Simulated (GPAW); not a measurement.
# ZnNi (Pm-3m) in GPAW: a series of runs

The runs below take ZnNi through single point, with PBE, LDA.

Program: GPAW 26.7.0. These are calculated values, not measurements. Logs are shortened: lines on timing, memory, paths and dates and some standing lists are left out, and cuts for length are marked. The log counts tension as positive stress, the text compression.

## 1. The crystal as given

The structure is cubic, space group Pm-3m (No. 221). The conventional cell has a = 2.908 Å, b = 2.908 Å, c = 2.908 Å, α = 90.00°, β = 90.00°, γ = 90.00°. Zn (site symmetry m-3m) has 8 Ni at 2.52 Å as nearest neighbours. Around Ni (site symmetry m-3m) lie 8 Zn at 2.52 Å.

## 2. Single point, PBE, collinear spin, ferromagnetic start

run.py reads:

```python
from ase.dft.bandgap import bandgap
from ase.io import read, write
from ase.units import GPa
from gpaw import GPAW, PW

atoms = read('POSCAR')
atoms.set_initial_magnetic_moments([0.0, 1.0])

calc = GPAW(mode=PW(600),
            xc='PBE',
            kpts={'size': (9, 9, 9), 'gamma': True},
            occupations={'name': 'methfessel-paxton', 'order': 0, 'width': 0.1},
            nbands=25,
            convergence={'density': 1e-05, 'energy': 1e-05},
            maxiter=150,
            txt='gpaw.txt')
atoms.calc = calc
energy = atoms.get_potential_energy()
forces = atoms.get_forces()
stress = atoms.get_stress()
calc.write('gs.gpw')
write('result.traj', atoms)
print(f'Energy: {energy:.6f} eV')
print('Forces (eV/A):')
print(forces.round(4))
print('Stress (GPa):', (stress / GPa).round(3))
print('Moments:', calc.get_magnetic_moments().round(3))
print('Fermi level:', round(calc.get_fermi_level(), 4), 'eV')
print(f'Gap: {bandgap(calc)[0]:.4f} eV, direct: {bandgap(calc, direct=True)[0]:.4f} eV')
```

POSCAR reads:

```
ZnNi
1.0
    2.9083000000      0.0000000000      0.0000000000
    0.0000000000      2.9083000000      0.0000000000
    0.0000000000      0.0000000000      2.9083000000
Zn Ni
1 1
Direct
    0.5000000000      0.5000000000      0.5000000000
    0.0000000000      0.0000000000      0.0000000000
```

Potentials or basis: GPAW PAW data sets (gpaw-data 1.2.1), pw.

Started as:

```bash
$ OMP_NUM_THREADS=1 python run.py
```

gpaw.txt:

```text
__  _  _
 | _ |_)|_||  |
 |__||  | ||/\| - 26.7.0

Input parameters:
  mode=PW(ecut=600.0),
  convergence={'density': 1e-05, 'energy': 1e-05},
  kpts=MonkhorstPack(size=(9, 9, 9), gamma=True),
  maxiter=150,
  nbands=25,
  occupations=Occupations(name='methfessel-paxton', order=0, width=0.1),
  xc=XC(name='PBE')

Diagonalizing LCAO Hamiltonian
Converting LCAO to pw mode
   .------.
  /|      |
 * |      |
 | | Zn   |
 | .------.
 |/      /
 Ni-----*

Atoms  # Å, Bohr magnetons
|   | symbol |        x |        y |        z |    initial magnetic moments |
|---|--------|----------|----------|----------|-----------------------------|
| 0 |     Zn | 1.454150 | 1.454150 | 1.454150 | ( 0.0000,  0.0000,  0.0000) |
| 1 |     Ni | 0.000000 | 0.000000 | 0.000000 | ( 0.0000,  0.0000,  1.0000) |

Unit cell  # Å
| periodic |        x |        y |        z |  lengths |    angles |
|----------|----------|----------|----------|----------|-----------|
|      yes | 2.908300 | 0.000000 | 0.000000 | 2.908300 | 90.000000 |
|      yes | 0.000000 | 2.908300 | 0.000000 | 2.908300 | 90.000000 |
|      yes | 0.000000 | 0.000000 | 2.908300 | 2.908300 | 90.000000 |

Number of symmetries: 48
Symmetry operations  # r_c * U_cc + t_c -> r_c
|    | kind |            matrix            |
|----|------|------------------------------|
|  0 |  E   |  1, 0, 0,  0, 1, 0,  0, 0, 1 |
|  1 |  σ   |  1, 0, 0,  0, 1, 0,  0, 0,-1 |
|  2 |  σ   |  1, 0, 0,  0, 0, 1,  0, 1, 0 |
|  3 |  C4  |  1, 0, 0,  0, 0, 1,  0,-1, 0 |
|  4 |  C4  |  1, 0, 0,  0, 0,-1,  0, 1, 0 |
|  5 |  σ   |  1, 0, 0,  0, 0,-1,  0,-1, 0 |
|  6 |  σ   |  1, 0, 0,  0,-1, 0,  0, 0, 1 |
|  7 |  C2  |  1, 0, 0,  0,-1, 0,  0, 0,-1 |
|  8 |  σ   |  0, 1, 0,  1, 0, 0,  0, 0, 1 |
|  9 |  C2  |  0, 1, 0,  1, 0, 0,  0, 0,-1 |
| 10 |  C3  |  0, 1, 0,  0, 0, 1,  1, 0, 0 |
| 11 |  S6  |  0, 1, 0,  0, 0, 1, -1, 0, 0 |
| 12 |  S6  |  0, 1, 0,  0, 0,-1,  1, 0, 0 |
| 13 |  C3  |  0, 1, 0,  0, 0,-1, -1, 0, 0 |
| 14 |  C4  |  0, 1, 0, -1, 0, 0,  0, 0, 1 |
| 15 |  S4  |  0, 1, 0, -1, 0, 0,  0, 0,-1 |
| 16 |  C3  |  0, 0, 1,  1, 0, 0,  0, 1, 0 |
| 17 |  S6  |  0, 0, 1,  1, 0, 0,  0,-1, 0 |
| 18 |  σ   |  0, 0, 1,  0, 1, 0,  1, 0, 0 |
| 19 |  C4  |  0, 0, 1,  0, 1, 0, -1, 0, 0 |
| 20 |  C2  |  0, 0, 1,  0,-1, 0,  1, 0, 0 |
| 21 |  S4  |  0, 0, 1,  0,-1, 0, -1, 0, 0 |
| 22 |  S6  |  0, 0, 1, -1, 0, 0,  0, 1, 0 |
| 23 |  C3  |  0, 0, 1, -1, 0, 0,  0,-1, 0 |
| 24 |  S6  |  0, 0,-1,  1, 0, 0,  0, 1, 0 |
| 25 |  C3  |  0, 0,-1,  1, 0, 0,  0,-1, 0 |
| 26 |  C4  |  0, 0,-1,  0, 1, 0,  1, 0, 0 |
| 27 |  σ   |  0, 0,-1,  0, 1, 0, -1, 0, 0 |
| 28 |  S4  |  0, 0,-1,  0,-1, 0,  1, 0, 0 |
| 29 |  C2  |  0, 0,-1,  0,-1, 0, -1, 0, 0 |
| 30 |  C3  |  0, 0,-1, -1, 0, 0,  0, 1, 0 |
| 31 |  S6  |  0, 0,-1, -1, 0, 0,  0,-1, 0 |
| 32 |  C4  |  0,-1, 0,  1, 0, 0,  0, 0, 1 |
| 33 |  S4  |  0,-1, 0,  1, 0, 0,  0, 0,-1 |
| 34 |  S6  |  0,-1, 0,  0, 0, 1,  1, 0, 0 |
| 35 |  C3  |  0,-1, 0,  0, 0, 1, -1, 0, 0 |
| 36 |  C3  |  0,-1, 0,  0, 0,-1,  1, 0, 0 |
| 37 |  S6  |  0,-1, 0,  0, 0,-1, -1, 0, 0 |
| 38 |  σ   |  0,-1, 0, -1, 0, 0,  0, 0, 1 |
| 39 |  C2  |  0,-1, 0, -1, 0, 0,  0, 0,-1 |
| 40 |  σ   | -1, 0, 0,  0, 1, 0,  0, 0, 1 |
| 41 |  C2  | -1, 0, 0,  0, 1, 0,  0, 0,-1 |
| 42 |  C2  | -1, 0, 0,  0, 0, 1,  0, 1, 0 |
| 43 |  S4  | -1, 0, 0,  0, 0, 1,  0,-1, 0 |
| 44 |  S4  | -1, 0, 0,  0, 0,-1,  0, 1, 0 |
| 45 |  C2  | -1, 0, 0,  0, 0,-1,  0,-1, 0 |
| 46 |  C2  | -1, 0, 0,  0,-1, 0,  0, 0, 1 |
| 47 |  i   | -1, 0, 0,  0,-1, 0,  0, 0,-1 |

BZ-sampling:
  Number of BZ points: 729
  Number of IBZ points: 35

  Monkhorst-Pack size: [9, 9, 9]
  Monkhorst-Pack shift: [0, 0, 0]

K-points  # in reciprocal-cell coordinates
|     |                                coordinates |     weight |
|-----|--------------------------------------------|------------|
|   0 | (  0.00000000,   0.00000000,   0.00000000) | 0.00137174 |
|   1 | (  0.11111111,   0.00000000,   0.00000000) | 0.00823045 |
|   2 | (  0.11111111,   0.11111111,   0.00000000) | 0.01646091 |
|   3 | (  0.11111111,   0.11111111,   0.11111111) | 0.01097394 |
|   4 | (  0.22222222,   0.00000000,   0.00000000) | 0.00823045 |
|   5 | (  0.22222222,   0.11111111,   0.00000000) | 0.03292181 |
|   6 | (  0.22222222,   0.11111111,   0.11111111) | 0.03292181 |
|   7 | (  0.22222222,   0.22222222,   0.00000000) | 0.01646091 |
|   8 | (  0.22222222,   0.22222222,   0.11111111) | 0.03292181 |
|   9 | (  0.22222222,   0.22222222,   0.22222222) | 0.01097394 |
| ... |                                            |            |
|  34 | (  0.44444444,   0.44444444,   0.44444444) | 0.01097394 |

Plane wave coefficients: 843
Cutoff: 600.0 eV

Spin-components: 2 (collinear spins)
Bands:           25
Projectors:      12
Spin-degeneracy: 1
Datatype:        complex128

Parallelization:
  kpt:    1
  domain: 1
  band:   1

Density:
  Valence electrons: 28.0
  Components: 2
  Grid points: [18 18 18]
  Charge: 0.0  # |e|

Potential:
  Grid points: [18 18 18]

species:
  Zn:
    name:    Zinc
    Z:       30.0
    valence: 12
    core:    18
    charge:  0.0  # [|e|]
    compensation charges:
      type: gauss
      rc: 0.37  # [Å]
      lmax: 2
    cutoffs:
      filter: 2.14  # [Å]
      core: 2.28  # [Å]
    projectors
    | kind |    occ | energy [eV] | rcut [Å] |
    |------|--------|-------------|----------|
    |   4s |  2.000 |      -5.977 |    1.286 |
    |   4p |  0.000 |      -1.117 |    1.270 |
    |   3d | 10.000 |     -10.142 |    1.180 |
    |    s |        |      21.234 |    1.286 |
    |    p |        |      26.095 |    1.270 |
    |    d |        |      17.070 |    1.180 |

    Using partial waves for Zn as LCAO basis

  Ni:
    name:    Nickel
    Z:       28.0
    valence: 16
    core:    12
    charge:  0.0  # [|e|]
    compensation charges:
      type: gauss
      rc: 0.36  # [Å]
      lmax: 2
    cutoffs:
      filter: 2.14  # [Å]
      core: 1.98  # [Å]
    projectors
    | kind |    occ | energy [eV] | rcut [Å] |
    |------|--------|-------------|----------|
    |   4s |  2.000 |      -5.642 |    1.164 |
    |   3p |  6.000 |     -71.394 |    1.207 |
    |   4p |  0.000 |      -1.226 |    1.207 |
    |   3d |  8.000 |      -8.875 |    1.138 |
    |    s |        |      21.570 |    1.164 |
    |    d |        |      18.337 |    1.138 |

    Using partial waves for Ni as LCAO basis

Reference energy: -90229.325100  # eV

eigensolver:
  PPCG
  Converge bands: occupied
  niter=2

density mixing:
  MSR1-Mixer
  Pratt-step length: 0.05
  Maximum mixing coefficient: 0.75
  Old densities: 10
  SVD Regularization: 0.005
  Good broyden scale: 1.0
  Trust region scale: 1.0
  Backstep threshold: 4.0
  History deletion threshold: 6.0
  Fourier metric: weight=20.0, sigma=0.015

occupation numbers:
  Methfessel-Paxton:
    width: 0.1000  # eV
    order: 0

poisson solver:
  ecut: 4800.0  # eV

xc functional:
  name: PBE with 2 nearest neighbor stencil

convergence criteria:
- Maximum integral of absolute [dens]ity change: 1e-05 electrons / valence electron
- Maximum [total energy] change in last 3 cyles: 1e-05 eV / valence electron
- Maximum integral of absolute [eigenst]ate change: 4e-08 eV^2 / valence electron
maximum number of iterations: 150

SCF iterations
|iter     | |      energy | eigst |  dens |  magmom |
|---------|-|-------------|-------|-------|---------|
|iter:   1| |  -10.216781 | +0.25 |       |  +1.0007|
|iter:   2| |   -9.419381 | -2.25 | -1.05 |  +0.9616|
|iter:   3| |   -8.887687 | -2.05 | -1.18 |  +0.7773|
|iter:   4| |   -8.906969 | -2.98 | -1.52 |  +0.6478|
|iter:   5| |   -8.938310 | -2.93 | -1.61 |  +0.4032|
|iter:   6| |   -8.949700 | -3.00 | -1.96 |  +0.2091|
|iter:   7| |   -8.949801 | -4.30 | -2.32 |  +0.1355|
|iter:   8| |   -8.949701c| -4.56 | -2.63 |  +0.1514|
|iter:   9| |   -8.949618c| -5.11 | -3.04 |  +0.1500|
|iter:  10| |   -8.949540c| -6.52 | -3.59 |  +0.1439|
|iter:  11| |   -8.949462c| -6.76 | -3.86 |  +0.1382|
|iter:  12| |   -8.949383c| -6.92 | -4.10 |  +0.1325|
|iter:  13| |   -8.949350c| -7.49c| -4.48 |  +0.1300|
|iter:  14| |   -8.949350c| -7.99c| -5.15c|  +0.1299|

Converged in 14 steps
Energy contributions relative to reference atoms: (reference = -90229.325100)

Energy contributions:
  Kinetic:           5.805012
  Coulomb:          -1.819231
  Zero:              0.061436
  External:          0.000000
  Xc:              -12.993368
  Entropy:          -0.006395
  Spinorbit:         0.000000
  ----------------------------
  Free energy:      -8.952547
  Extrapolated:     -8.949350

dipole moment: (-5.859737, -5.859737, -5.859737)  # |e|*Ang

Total magnetic moment: (0.000000, 0.000000, 0.129867)

Local magnetic moments
|        x |        y |        z |
|----------|----------|----------|
| 0.000000 | 0.000000 | 0.000440 |  # Zn   0
| 0.000000 | 0.000000 | 0.131413 |  # Ni   1

Fermi level: 7.741
Eigenvalues  # (at kpt = [0.000, 0.000, 0.000])
| band index |      eig [eV] | occ [0-1] |      eig [eV] | occ [0-1] |
|------------|---------------|-----------|---------------|-----------|
|          0 |       -55.657 |     1.000 |       -55.506 |     1.000 |
|        ... |               |           |               |           |
|          6 |         1.010 |     1.000 |         1.010 |     1.000 |
|          7 |         1.010 |     1.000 |         1.010 |     1.000 |
|          8 |         1.010 |     1.000 |         1.010 |     1.000 |
|          9 |         5.504 |     1.000 |         5.680 |     1.000 |
|         10 |         5.504 |     1.000 |         5.680 |     1.000 |
|         11 |         6.795 |     1.000 |         6.875 |     1.000 |
[... 8 lines left out ...]
|         20 |        31.812 |     0.000 |        31.807 |     0.000 |
|         21 |        31.812 |     0.000 |        31.807 |     0.000 |
|        ... |               |           |               |           |
|         24 |        34.098 |     0.000 |        34.130 |     0.000 |

No gap
No difference between direct/indirect transitions

Forces  # eV/Ang
|       x |       y |       z |
|---------|---------|---------|
| 0.00000 | 0.00000 | 0.00000 |  # Zn   0
| 0.00000 | 0.00000 | 0.00000 |  # Ni   1

Stress tensor  # eV/Ang^3
|         x |         y |        z |
|-----------|-----------|----------|
|  0.014024 | -0.000000 | 0.000000 |
| -0.000000 |  0.014024 | 0.000000 |
|  0.000000 |  0.000000 | 0.014024 |

# Writing to gs.gpw (mode='')
```

Run time: 46 s. Hardware: 1 thread of Arm Neoverse V1, shared host; peak memory 0.17 GiB.

Results:

| Property | Result |
| --- | --- |
| Free energy | -8.9525 eV |
| Pressure | -2.2 GPa |
| Band gap on the k mesh | none (metal or under the smearing width) |
| Net moment | 0.13 μB per cell |
| Site moments | Zn +0.00; Ni +0.13 μB |

Levels at points of the mesh, in eV from the Fermi level:
Spin up:
| k point | band 10 | band 11 | band 12 | band 13 | band 14 | band 15 | band 16 | band 17 | band 18 | band 19 |
| --- | --- | --- | --- | --- | --- | --- | --- | --- | --- | --- |
| (0.00, 0.00, 0.00) | -2.24 | -2.24 | -0.95 | -0.95 | -0.95 | 7.03 | 7.03 | 7.03 | 12.44 | 12.44 |
Spin down:
```tsv
k point	band 11	band 12	band 13	band 14	band 15	band 16	band 17	band 18
(0.00, 0.00, 0.00)	-2.06	-0.87	-0.87	-0.87	7.04	7.04	7.04	12.48
```

Caveat: the stock nickel data set gives pressures a few GPa off other programs.

## 3. Single point, LDA, collinear spin, ferromagnetic start

run.py, as its differences from that of step 2:

```diff
@@ -1,3 +1,4 @@
+from ase import Atoms
 from ase.dft.bandgap import bandgap
-from ase.io import read, write
+from ase.io import write
 from ase.units import GPa
@@ -5,3 +6,9 @@
 
-atoms = read('POSCAR')
+atoms = Atoms(['Zn', 'Ni'],
+              cell=[[2.9083, 0.0, 0.0],
+                    [0.0, 2.9083, 0.0],
+                    [0.0, 0.0, 2.9083]],
+              scaled_positions=[[0.5, 0.5, 0.5],
+                                [0.0, 0.0, 0.0]],
+              pbc=True)
 atoms.set_initial_magnetic_moments([0.0, 1.0])
@@ -9,3 +16,3 @@
 calc = GPAW(mode=PW(600),
-            xc='PBE',
+            xc='LDA',
             kpts={'size': (9, 9, 9), 'gamma': True},
```

Potentials or basis: the program's PAW data sets (release 1.2.1) made for this functional, pw.

Started as:

```bash
$ OMP_NUM_THREADS=1 python run.py
```

Wall time 48 s (1 thread of Arm Neoverse V1, shared host); peak memory 0.16 GiB.

The run converged. Its results:

| Property | Result |
| --- | --- |
| Free energy | -10.8440 eV |
| Pressure | -15.6 GPa |
| Band gap on the k mesh | none (metal or under the smearing width) |
| Net moment | 0.00 μB per cell |

Levels at points of the mesh, in eV from the Fermi level:
Spin up:
```csv
k point,band 12,band 13,band 14,band 15,band 16,band 17
"(0.00, 0.00, 0.00)",-0.89,-0.89,-0.89,6.99,6.99,6.99
```
Spin down:
```csv
k point,band 11,band 12,band 13,band 14,band 15,band 16,band 17,band 18
"(0.00, 0.00, 0.00)",-2.14,-0.89,-0.89,-0.89,6.99,6.99,6.99,12.62
```

Caveat: the stock nickel data set gives pressures a few GPa off other programs; so large a pressure means that the cell lies far from this level's equilibrium, or that cutoff or potentials fall short.
